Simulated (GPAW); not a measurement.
A run of GPAW 26.7.0:

The input run.py:

```python
import numpy as np
from ase.dft.bandgap import bandgap
from ase.io import write
from ase.spacegroup import crystal
from ase.units import GPa
from gpaw import GPAW, PW
from gpaw.spinorbit import soc_eigenstates

# Pb 2c
# O 2a
atoms = crystal(['Pb', 'O'],
                basis=[[0.5, 0.0, 0.76],
                       [0.5, 0.5, 0.0]],
                spacegroup=129, setting=1,  # P4/nmm
                cellpar=[3.99, 3.99, 5.01, 90.0, 90.0, 90.0],
                primitive_cell=True)

calc = GPAW(mode=PW(800),
            xc='MGGA_X_SCAN+MGGA_C_SCAN',
            kpts={'size': (4, 4, 4), 'gamma': True},
            occupations={'name': 'fermi-dirac', 'width': 0.05},
            nbands=33,
            convergence={'density': 1e-05, 'energy': 1e-05},
            maxiter=150,
            txt='gpaw.txt')
atoms.calc = calc
energy = atoms.get_potential_energy()
forces = atoms.get_forces()
stress = atoms.get_stress()
calc.write('gs.gpw')
write('result.traj', atoms)
print(f'Energy: {energy:.6f} eV')
print('Forces (eV/A):')
print(forces.round(4))
print('Stress (GPa):', (stress / GPa).round(3))
print('Fermi level:', round(calc.get_fermi_level(), 4), 'eV')
print(f'Gap: {bandgap(calc)[0]:.4f} eV, direct: {bandgap(calc, direct=True)[0]:.4f} eV')

path = atoms.cell.bandpath('GXMGZRAZ,XR,MA', npoints=60, eps=1e-4)
bs_calc = calc.fixed_density(kpts=path, symmetry='off', nbands=50,
                             convergence={'bands': 'CBM+6.0', 'eigenstates': 1e-6}, txt='bands.txt')
bs = bs_calc.band_structure()
bs.write('bs.json')
print(f'Gap on the path: {bandgap(bs_calc)[0]:.4f} eV')

soc = soc_eigenstates(bs_calc, theta=54.7, phi=45, ignore_xc_potential=True)
np.savetxt('soc_bands.dat', soc.eigenvalues(), fmt='%.4f')
mesh = soc_eigenstates('gs.gpw', theta=54.7, phi=45, ignore_xc_potential=True)
np.savetxt('soc_mesh.dat', mesh.eigenvalues(), fmt='%.4f')
print('Fermi level with spin-orbit coupling:', round(mesh.fermi_level, 4), 'eV')
```

Potentials or basis: GPAW PAW data sets (gpaw-data 1.2.1), pw.

Run with:

```sh
$ OMP_NUM_THREADS=1 python run.py
```

Hardware: 1 thread of Arm Neoverse V2 (shared host).

Question: Estimate the wall time of this run.

Answer: Wall time 7.9 min on 1 thread of Arm Neoverse V2 (shared host), peak memory 0.68 GiB. Counts: scf iterations 19, plane waves 4118, bands 33, k points 18.
